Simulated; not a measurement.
# Ca2CuCl2O2 (I4/mmm): reference runs

Aim: a first look at Ca2CuCl2O2 with PBE, on the cell as given and on a disturbed one.

Program: an electronic-structure code. These are calculated values, not measurements. Logs are shortened: lines on timing, memory, paths and dates and some standing lists are left out, and cuts for length are marked.

### 1 The structure

Symmetry: I4/mmm, No. 139, tetragonal system. Conventional cell: a = 3.866 Å, b = 3.866 Å, c = 14.975 Å, α = 90.00°, β = 90.00°, γ = 90.00°. Around Cu (site symmetry 4/mmm) lie 4 O at 1.93 Å. Ca (site symmetry 4mm) has 4 O at 2.49 Å as nearest neighbours. Around Cl (site symmetry 4mm) lie 1 Cu at 2.73 Å and 4 Ca at 2.97 Å. Around O (site symmetry mmm) lie 2 Cu at 1.93 Å.

### 2 Single point, PBE

Contents of input.yaml:

```yaml
crystal:
  lattice:
    - [-1.933, 1.933, 7.4875]
    - [1.933, -1.933, 7.4875]
    - [1.933, 1.933, -7.4875]
  atoms:
    - { symbol: Cu, position: [0.0, 0.0, 0.0] }
    - { symbol: Ca, position: [0.6043, 0.6043, 0.0] }
    - { symbol: Ca, position: [0.3957, 0.3957, 0.0] }
    - { symbol: Cl, position: [0.8174, 0.8174, 0.0] }
    - { symbol: Cl, position: [0.1826, 0.1826, 0.0] }
    - { symbol: O, position: [0.0, 0.5, 0.5] }
    - { symbol: O, position: [0.5, 0.0, 0.5] }
hamiltonian:
  xc: pbe
  pseudopotentials: { kind: paw }
kpoints:
  mp_grid: { grid: [10, 10, 10] }
scf:
  occupations: { method: fermi_dirac, width: 0.05 }
output:
  forces: true
  stress: true
  eigenvalues: true
  write_density: true
  write_potential: true
  elf: true
  volumetric_format: npy
```

Potentials or basis: built-in PAW.

Command:

```
$ dft run input.yaml --threads 4 --pin off --max-ram 10240MiB --backend cpu --events-out ev --progress --plain --runs-dir out
```

Standard output:

```text
Warning: RAYON_NUM_THREADS=4 ignored (pool sized by the plan → 4); use --threads N
basis.fft_grid_basis auto: the FFT boxes are laid along the combinations [[1, -1, 0], [0, 1, 0], [1, 0, 1]] of the cell's own vectors, 5.467, 7.971 and 3.866 Å long. The dense box has 40×54×27 points. Along the cell's own vectors, as sized, it would have 54×54×54, 2.70 times as many. Of the 16 symmetry operations that the crystal satisfies within crystal.symmetry.tolerance (time reversal apart; of a slab, those that keep its plane) the dense box along the cell's own vectors carries 16, and the one as laid loses 14 of those. basis.fft_grid_basis: typed keeps the cell's own vectors: state it where this run's energies or levels are differenced outside the engine with another run's, or held beside a run that keeps those vectors. Those combinations have planes normal to reciprocal vector 3, as the cell's own vectors have. Each planar average written beside output.write_density, output.write_potential has a row for each plane of the box: 27. The volumetric files lie along those combinations, not along the cell's own vectors: a cube or XSF file states them, and fields.json those of NumPy files.
Engine: dft, x86_64-unknown-linux-gnu
Pseudopotentials: kind: paw
Pseudopotential: Cu, paw, valence charge 19, recommended cutoff 420 eV (normal), Cu.paw
Pseudopotential: Ca, paw, valence charge 10, recommended cutoff 420 eV (normal), Ca.paw
Pseudopotential: Cl, paw, valence charge 7, recommended cutoff 420 eV (normal), Cl.paw
Pseudopotential: O, paw, valence charge 6, recommended cutoff 420 eV (normal), O.paw
Functional definition: PBE
  parameter kappa = 0.804
  parameter beta = 0.06672455060314922
  exchange = pbe_x(kappa = kappa, mu = beta*pi^2/3)
  correlation = pbe_c(beta = beta)
Crystal: 7 atoms, lattice volume = 111.908 Å³
Basis set: ecut = 420 eV, 2213 PW (Γ), FFT grids on a1−a2, a2, a1+a3, exchange–correlation on 80×108×54 points (8 copies of the dense FFT grid, shifted against one another)
Bands: 40, of which v1, the nominal top of the filled ones, is band 33 counted from 1 (32 counted from 0)
Symmetry: 16 space group operations
Space group: I4/mmm (ITA 139), of the structure as read, at distance tolerance 4.8e-5 Å
k-points: 102 of 1000
Non-local potential: Cu, projectors of the file, l = 0: 3, l = 1: 2, l = 2: 3, l = 3: 1
Non-local potential: Ca, projectors of the file, l = 0: 3, l = 1: 2, l = 2: 2
Non-local potential: Cl, projectors of the file, l = 0: 2, l = 1: 2, l = 2: 2
Non-local potential: O, projectors of the file, l = 0: 2, l = 1: 2, l = 2: 1
PAW form: soft (Blöchl's): semilocal exchange-correlation on the pseudo side does not see the compensation charge
PAW one-centre angular grid: Cu, 590 points (default); XC on 64 Gauss nodes
PAW one-centre angular grid: Ca, 110 points (default); XC on 64 Gauss nodes
PAW one-centre angular grid: Cl, 110 points (default); XC on 64 Gauss nodes
PAW one-centre angular grid: O, 110 points (default); XC on 64 Gauss nodes
Initial density: superposition of atomic densities (neutral atoms: chi_scale 0, normalization atom), corrected by the library's trained network
Initial wavefunctions: pseudopotential atomic-orbital guess
Functional: x = pbe(κ = 0.804, μ = 0.2195149727645171), c = pbe(β = 0.06672455060314922)
SCF iter   1: F=—  HF=-13562.013622 eV  |F-HF|=—  |Δ(HF+E_count)|=         —  Δρ=1.69e-3  dr2=2.17e-3  ethr=1.77e-3  ⟨swp⟩=8.8  Hψ=19561  notcnv=0
preconditioner: auto → Kerker (q_TF=auto, 2.492 Å⁻¹)  [metal: Δε(μ)=0.039 eV  Ē_g=13.866 eV  σ=0.050 eV  W_gap=0.19  n_scr=32 (ndim 8)  ℏωp=25.6 eV  f_vac=0.006  D(μ)=1.27/eV (n_scr^D=2)]
SCF iter   2: F=—  HF=-13562.014511 eV  |F-HF|=—  |Δ(HF+E_count)|=   8.88e-4  Δρ=8.14e-4  dr2=4.21e-4  ethr=3.34e-6  ⟨swp⟩=2.0  Hψ=7843  notcnv=0  defer=2
SCF iter   3: F=—  HF=-13562.014678 eV  |F-HF|=—  |Δ(HF+E_count)|=   1.67e-4  Δρ=3.77e-4  dr2=1.20e-4  ethr=6.47e-7  ⟨swp⟩=2.0  Hψ=5223  notcnv=0  defer=2
SCF iter   4: F=—  HF=-13562.014753 eV  |F-HF|=—  |Δ(HF+E_count)|=   7.51e-5  Δρ=2.93e-4  dr2=7.89e-5  ethr=1.84e-7  ⟨swp⟩=2.0  Hψ=7179  notcnv=0  defer=2
SCF iter   5: F=—  HF=-13562.014753 eV  |F-HF|=—  |Δ(HF+E_count)|=   9.42e-7  Δρ=6.54e-5  dr2=9.09e-6  ethr=1.21e-7  ⟨swp⟩=2.0  Hψ=5396  notcnv=0  defer=2
SCF iter   6: F=—  HF=-13562.014751 eV  |F-HF|=—  |Δ(HF+E_count)|=   1.39e-6  Δρ=1.63e-5  dr2=1.11e-6  ethr=1.40e-8  ⟨swp⟩=2.0  Hψ=5503  notcnv=0  defer=2
SCF iter   7: F=—  HF=-13562.014751 eV  |F-HF|=—  |Δ(HF+E_count)|=   2.68e-7  Δρ=5.65e-6  dr2=2.06e-7  ethr=1.71e-9  ⟨swp⟩=2.2  Hψ=5737  notcnv=0  defer=2
SCF iter   8: F=-13562.014751 eV  HF=-13562.014751 eV  |F-HF|=6.87e-8  |Δ(HF+E_count)|=   2.45e-8  Δρ=2.78e-6  dr2=8.24e-8  ethr=1.54e-10  ⟨swp⟩=11.4  Hψ=26584  notcnv=0
SCF 1 converged in 8 iterations: F = -13562.014751 eV  dr2 = 8.24e-8
SCF converged after 8 iterations
Free energy (F): -13562.014751 eV
Harris-Foulkes:  -13562.014751 eV  (|F-HF|=6.87e-8)
Internal energy: -13562.004947 eV  (E = F + TS)
E sigma→0 (E₀):  -13562.009849 eV
Entropy (-TS):   -0.009804 eV (-1.401 meV/atom)
Fermi energy:    8.583121 eV
--- Per-component energies (eV) ---
  E_band       = -742.257713
  E_kinetic    = 1530.335549
  E_local      = -10186.047070  (includes V_loc(G=0)·N_el)
  E_nonlocal   = 671.466214
  E_hartree    = 4390.265292
  E_xc         = -729.106671
  E_vxc        = -894.735663  (∫ρ·V_xc dr)
  E_paw        = -5013.260614  (= ΣΔE_a)
  E_vpaw       = -643.790696  (= ΣTr[D̂ρ^β])
  E_aug_tail   = 0.005454  (compensation charges beyond the density's cutoff)
  E_ewald      = -4225.663100
  E_smearing   = -0.009804  (= −TS)
  E_closure    = -0.000000  (closes the sum)
  Σ components = -13562.014751   (vs F -13562.014751, Δ=0.00e0)
--- Forces (eV/Å), atoms counted from 1 ---
  atom   1  Cu    -0.00000000     0.00000000     0.00000000
  atom   2  Ca     0.00000000     0.00000000     0.07499986
  atom   3  Ca     0.00000000     0.00000000    -0.07499986
  atom   4  Cl     0.00000000     0.00000000    -0.08514166
  atom   5  Cl     0.00000000     0.00000000     0.08514166
  atom   6  O      0.00000000     0.00000000     0.00000000
  atom   7  O      0.00000000     0.00000000     0.00000000
  max |Σ_I F_I| component: 1.39e-17 eV/Å
--- Stress (GPa, compression-positive) ---
        1.760211      -0.000000      -0.000000
       -0.000000       1.760211       0.000000
        0.000000       0.000000       2.591938
  P = ⅓ Tr σ = 2.0375 GPa (20.375 kbar)
--- Band table (eV; the first three rows and the last of 102) ---
  k-point 0: bands = ["-103.7322", "-61.2960", "-61.2960", "-60.7496", "-31.6930", "-31.6547", "-13.1201", "-12.6818", "-12.6818", "-12.6310", "-12.6310", "-12.5787", "-9.6025", "-8.7255", "-7.0866", "-6.5478", "3.6784", "3.6927", "3.7186", "3.7186", "4.8797", "4.8797", "5.6761", "5.7918", "5.7918", "5.9194", "6.3055", "6.3055", "6.3905", "6.6213", "6.6213", "6.7696", "6.9881", "11.8842", "12.0499", "12.6668", "12.7098", "13.3115", "13.4360", "13.6471"]
  k-point 1: bands = ["-103.7322", "-61.2960", "-61.2960", "-60.7496", "-31.6915", "-31.6535", "-13.1013", "-12.7068", "-12.7044", "-12.6444", "-12.6403", "-12.5759", "-9.5303", "-8.7377", "-7.0422", "-6.5415", "3.4023", "3.5951", "3.7028", "3.8309", "4.6574", "5.0632", "5.3665", "5.5426", "5.6979", "5.6997", "5.9888", "6.1881", "6.5564", "6.6166", "6.6801", "7.1333", "7.5212", "12.3089", "12.3341", "12.7958", "12.8653", "13.2966", "13.4802", "13.5461"]
  k-point 2: bands = ["-103.7322", "-61.2961", "-61.2961", "-60.7496", "-31.6877", "-31.6504", "-13.0537", "-12.7631", "-12.7618", "-12.6751", "-12.6647", "-12.5690", "-9.3444", "-8.7688", "-6.9265", "-6.5398", "2.8471", "3.5398", "3.5742", "3.9478", "4.2511", "4.5302", "5.0958", "5.2543", "5.3330", "5.5151", "5.6030", "6.1441", "6.8837", "6.9914", "7.0000", "7.2869", "8.4971", "12.8091", "12.9842", "13.1464", "13.2561", "13.3475", "13.4649", "13.6346"]
  k-point 101: bands = ["-103.7322", "-61.2960", "-61.2960", "-60.7496", "-31.6927", "-31.6550", "-13.1071", "-12.6829", "-12.6829", "-12.6299", "-12.6299", "-12.5976", "-9.5827", "-8.7256", "-7.1427", "-6.5077", "3.2523", "3.7190", "3.7190", "4.5593", "4.9080", "4.9080", "5.6710", "5.6750", "5.6750", "5.6829", "5.9194", "6.4374", "6.4374", "6.5831", "6.5831", "6.7695", "7.1496", "11.6468", "11.6808", "13.2489", "13.2583", "13.5141", "13.5612", "13.5613"]
```

Run time: 21 s. Hardware: 4 threads of Intel Xeon Platinum 8259CL at 2.50GHz (Skylake/Cascade Lake), shared host; peak memory 0.72 GiB.

Results:

- Free energy: -13562.0148 eV
- Pressure: 2.0 GPa
- Largest force: 0.085 eV/Å
- Band gap on the k mesh: none (metal or under the smearing width)

Forces in eV/Å, atoms in the order of the input:
```
Cu   0.000  0.000  0.000
Ca   0.000  0.000  0.075
Ca   0.000  0.000 -0.075
Cl   0.000  0.000 -0.085
Cl   0.000  0.000  0.085
O    0.000  0.000  0.000
O    0.000  0.000  0.000
```

Caveat: an odd number of electrons without spin polarisation forces a metal; a magnetic or distorted state may lie lower; the run has no spin polarisation; semilocal functionals often make such compounds metallic where correlation or magnetic order opens a gap, which also shifts bond lengths. With open d or f shells a metallic result of PBE can be an artefact of self-interaction; +U or a hybrid may open a gap.

### 3 Single point, PBE (atoms moved at random, drawn with an rms of 0.05 Å)

Contents of input.yaml:

```yaml
crystal:
  lattice:
    - [-1.933, 1.933, 7.4875]
    - [1.933, -1.933, 7.4875]
    - [1.933, 1.933, -7.4875]
  atoms:
    - { symbol: Cu, position: [0.006483, -0.001707, 0.002578] }
    - { symbol: Ca, position: [0.599431, 0.607873, 0.007444] }
    - { symbol: Ca, position: [0.400522, 0.394285, 0.004212] }
    - { symbol: Cl, position: [0.812559, 0.82558, 0.006919] }
    - { symbol: Cl, position: [0.189841, 0.186801, 0.012176] }
    - { symbol: O, position: [-0.002647, 0.482482, 0.47499] }
    - { symbol: O, position: [0.502979, 0.001926, 0.508511] }
hamiltonian:
  xc: pbe
  pseudopotentials: { kind: paw }
kpoints:
  mp_grid: { grid: [10, 10, 10] }
scf:
  occupations: { method: fermi_dirac, width: 0.05 }
output:
  forces: true
  stress: true
  eigenvalues: true
```

Potentials or basis: built-in PAW.

Command:

```
$ dft run input.yaml --threads 4 --pin off --max-ram 10240MiB --backend cpu --events-out ev --progress --plain --runs-dir out
```

Standard output:

```text
Warning: RAYON_NUM_THREADS=4 ignored (pool sized by the plan → 4); use --threads N
basis.fft_grid_basis auto: the FFT boxes are laid along the combinations [[1, 0, 1], [0, 1, 1], [0, 0, 1]] of the cell's own vectors, 3.866, 3.866 and 7.971 Å long. The dense box has 27×27×54 points. Along the cell's own vectors, as sized, it would have 54×54×54, 4.00 times as many. basis.fft_grid_basis: typed keeps the cell's own vectors: state it where this run's energies or levels are differenced outside the engine with another run's, or held beside a run that keeps those vectors.
[... 11 set-up lines as earlier in the session ...]
Crystal: 7 atoms, lattice volume = 111.908 Å³
Basis set: ecut = 420 eV, 2213 PW (Γ), FFT grids on a1+a3, a2+a3, a3, exchange–correlation on 54×54×108 points (8 copies of the dense FFT grid, shifted against one another)
Bands: 40, of which v1, the nominal top of the filled ones, is band 33 counted from 1 (32 counted from 0)
Symmetry: 1 space group operations
Space group: P1 (ITA 1), of the structure as read, at distance tolerance 4.8e-5 Å
k-points: 504 of 1000 (time reversal used)
[... 12 set-up lines as earlier in the session ...]
SCF iter   1: F=—  HF=-13561.929300 eV  |F-HF|=—  |Δ(HF+E_count)|=         —  Δρ=1.78e-3  dr2=2.40e-3  ethr=1.77e-3  ⟨swp⟩=8.5  Hψ=96398  notcnv=0
preconditioner: auto → Kerker (q_TF=auto, 2.492 Å⁻¹)  [metal: Δε(μ)=0.035 eV  Ē_g=13.891 eV  σ=0.050 eV  W_gap=0.17  n_scr=32 (ndim 8)  ℏωp=25.6 eV  f_vac=0.006  D(μ)=1.26/eV (n_scr^D=2)]
SCF iter   2: F=—  HF=-13561.930343 eV  |F-HF|=—  |Δ(HF+E_count)|=   1.04e-3  Δρ=8.42e-4  dr2=4.79e-4  ethr=3.70e-6  ⟨swp⟩=2.0  Hψ=38758  notcnv=0  defer=8
SCF iter   3: F=—  HF=-13561.930518 eV  |F-HF|=—  |Δ(HF+E_count)|=   1.75e-4  Δρ=3.87e-4  dr2=1.36e-4  ethr=7.37e-7  ⟨swp⟩=2.2  Hψ=26353  notcnv=0  defer=8
SCF iter   4: F=—  HF=-13561.930598 eV  |F-HF|=—  |Δ(HF+E_count)|=   7.95e-5  Δρ=2.14e-4  dr2=5.41e-5  ethr=2.09e-7  ⟨swp⟩=2.0  Hψ=35372  notcnv=0  defer=8
SCF iter   5: F=—  HF=-13561.930563 eV  |F-HF|=—  |Δ(HF+E_count)|=   3.49e-5  Δρ=6.50e-5  dr2=6.98e-6  ethr=8.32e-8  ⟨swp⟩=2.0  Hψ=27137  notcnv=0  defer=8
SCF iter   6: F=—  HF=-13561.930562 eV  |F-HF|=—  |Δ(HF+E_count)|=   9.77e-7  Δρ=1.65e-5  dr2=9.87e-7  ethr=1.07e-8  ⟨swp⟩=2.1  Hψ=27909  notcnv=0  defer=8
SCF iter   7: F=—  HF=-13561.930562 eV  |F-HF|=—  |Δ(HF+E_count)|=   1.96e-7  Δρ=6.89e-6  dr2=2.43e-7  ethr=1.52e-9  ⟨swp⟩=2.3  Hψ=28098  notcnv=0  defer=8
SCF iter   8: F=—  HF=-13561.930562 eV  |F-HF|=—  |Δ(HF+E_count)|=   1.90e-8  Δρ=3.85e-6  dr2=1.08e-7  ethr=1.54e-10  ⟨swp⟩=8.4  Hψ=78922  notcnv=0
SCF iter   9: F=-13561.930562 eV  HF=-13561.930562 eV  |F-HF|=2.26e-8  |Δ(HF+E_count)|=   2.40e-8  Δρ=2.41e-6  dr2=2.79e-8  ethr=1.54e-10  ⟨swp⟩=4.2  Hψ=59499  notcnv=0
SCF 1 converged in 9 iterations: F = -13561.930562 eV  dr2 = 2.79e-8
SCF converged after 9 iterations
Free energy (F): -13561.930562 eV
Harris-Foulkes:  -13561.930562 eV  (|F-HF|=2.26e-8)
Internal energy: -13561.920770 eV  (E = F + TS)
E sigma→0 (E₀):  -13561.925666 eV
Entropy (-TS):   -0.009792 eV (-1.399 meV/atom)
Fermi energy:    8.465019 eV
--- Per-component energies (eV) ---
  E_band       = -745.716967
  E_kinetic    = 1530.939504
  E_local      = -10254.317310  (includes V_loc(G=0)·N_el)
  E_nonlocal   = 671.562184
  E_hartree    = 4422.431476
  E_xc         = -729.237425
  E_vxc        = -894.916383  (∫ρ·V_xc dr)
  E_paw        = -5013.321528  (= ΣΔE_a)
  E_vpaw       = -643.839223  (= ΣTr[D̂ρ^β])
  E_aug_tail   = 0.005401  (compensation charges beyond the density's cutoff)
  E_ewald      = -4189.983073
  E_smearing   = -0.009792  (= −TS)
  E_closure    = -0.000000  (closes the sum)
  Σ components = -13561.930562   (vs F -13561.930562, Δ=0.00e0)
--- Forces (eV/Å), atoms counted from 1 ---
  atom   1  Cu    -0.84201553    -0.12143405    -0.09589771
  atom   2  Ca    -0.12454783     0.03589541     0.59449777
  atom   3  Ca    -0.01546830    -0.02635176    -0.33644330
  atom   4  Cl    -0.09117869     0.07796870     0.10117433
  atom   5  Cl    -0.01116145    -0.06371180     0.01599975
  atom   6  O      1.37048836     0.18839286    -0.22143212
  atom   7  O     -0.28610552    -0.09076827    -0.05792330
  max |Σ_I F_I| component: 2.46e-5 eV/Å
--- Stress (GPa, compression-positive) ---
        2.342988      -0.011987      -0.089918
       -0.011987       2.038298       0.044921
       -0.089918       0.044921       3.459759
  P = ⅓ Tr σ = 2.6137 GPa (26.137 kbar)
--- Band table (eV; the first three rows and the last of 504) ---
  k-point 0: bands = ["-103.8646", "-61.4387", "-61.4274", "-60.8737", "-31.7841", "-31.5796", "-13.2042", "-12.7699", "-12.7570", "-12.5742", "-12.5674", "-12.5576", "-9.7220", "-8.8874", "-7.0149", "-6.4488", "3.5389", "3.5565", "3.6354", "3.7403", "4.9462", "4.9554", "5.5136", "5.7269", "5.8309", "5.8861", "6.1609", "6.1719", "6.3385", "6.4222", "6.5513", "6.7433", "6.9286", "11.8345", "12.0893", "12.5976", "12.8267", "13.3210", "13.4199", "13.7040"]
  k-point 1: bands = ["-103.8646", "-61.4387", "-61.4274", "-60.8737", "-31.7828", "-31.5782", "-13.1848", "-12.7891", "-12.7771", "-12.5893", "-12.5815", "-12.5607", "-9.6506", "-8.8949", "-6.9699", "-6.4443", "3.2852", "3.5326", "3.5589", "3.8396", "4.6991", "5.1173", "5.2365", "5.4401", "5.7028", "5.7547", "5.9176", "6.0809", "6.4224", "6.5028", "6.6066", "7.0516", "7.4103", "12.2639", "12.3456", "12.7008", "13.0045", "13.3157", "13.4796", "13.5840"]
  k-point 2: bands = ["-103.8646", "-61.4388", "-61.4275", "-60.8737", "-31.7793", "-31.5747", "-13.1348", "-12.8374", "-12.8272", "-12.6314", "-12.6216", "-12.5525", "-9.4674", "-8.9143", "-6.8521", "-6.4460", "2.7346", "3.3978", "3.5216", "3.9512", "4.2766", "4.3982", "5.1437", "5.1851", "5.3936", "5.5388", "5.6261", "5.9889", "6.7492", "6.8637", "6.8982", "7.2088", "8.3694", "12.6960", "12.9843", "13.1407", "13.2407", "13.4174", "13.4893", "13.6697"]
  k-point 503: bands = ["-103.8646", "-61.4387", "-61.4274", "-60.8737", "-31.7840", "-31.5796", "-13.1934", "-12.7701", "-12.7573", "-12.5881", "-12.5692", "-12.5581", "-9.7045", "-8.8875", "-7.0656", "-6.4113", "3.2429", "3.5411", "3.5573", "4.5855", "4.9769", "4.9778", "5.4735", "5.5956", "5.7114", "5.7514", "5.7870", "6.2746", "6.3404", "6.4020", "6.5183", "6.7343", "7.0794", "11.5723", "11.7254", "13.2853", "13.3477", "13.4653", "13.4855", "13.6506"]
```

It took 86 s on 4 threads of Intel Xeon Platinum 8259CL at 2.50GHz (Skylake/Cascade Lake), shared host; peak memory 1.7 GiB.

What came out:

```yaml
Free_energy: -13561.9306 eV
Pressure: 2.6 GPa
Largest_force: 1.401 eV/Å
Band_gap_on_the_k_mesh: none (metal or under the smearing width)
```

Forces in eV/Å, atoms in the order of the input:
```
Cu  -0.842 -0.121 -0.096
Ca  -0.125  0.036  0.594
Ca  -0.015 -0.026 -0.336
Cl  -0.091  0.078  0.101
Cl  -0.011 -0.064  0.016
O    1.370  0.188 -0.221
O   -0.286 -0.091 -0.058
```

Caveat: an odd number of electrons without spin polarisation forces a metal; a magnetic or distorted state may lie lower; the run has no spin polarisation; semilocal functionals often make such compounds metallic where correlation or magnetic order opens a gap, which also shifts bond lengths.
